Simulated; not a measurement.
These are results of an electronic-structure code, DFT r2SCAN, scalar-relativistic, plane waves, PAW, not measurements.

Settings: cutoff 500 eV, Γ-centred mesh 10×10×6 on the computed 4-atom cell, Gaussian smearing of 0.05 eV; no spin polarisation.

Structure with the computed forces (eV/Å) in the last three columns:

```xyz
4
Lattice="4.2536 0.0000 0.1645 0.0000 4.2529 0.0000 0.1126 0.0000 5.8053" Properties=species:S:1:pos:R:3:forces:R:3 pbc="T T T" pressure_GPa=-2.88
Ag    3.4916    3.1897    4.5447   -0.0460    0.0000   -0.0800
Ag    0.8745    1.0632    1.4251    0.0460    0.0000    0.0800
Br    1.2666    1.0632    4.3863   -0.0830    0.0000   -0.0160
Br    3.0995    3.1897    1.5834    0.0830    0.0000    0.0160
```

Stress tensor (GPa, compression positive):

```
-3.12  0.00 -0.60
 0.00 -2.93  0.00
-0.60  0.00 -2.60
```

This form isn't the usual stable structure of the compound.

Timing: the r2SCAN single point behind this (4 atoms in its input) needed 32 s of wall time on one thread (processor not recorded). The program was a development build.
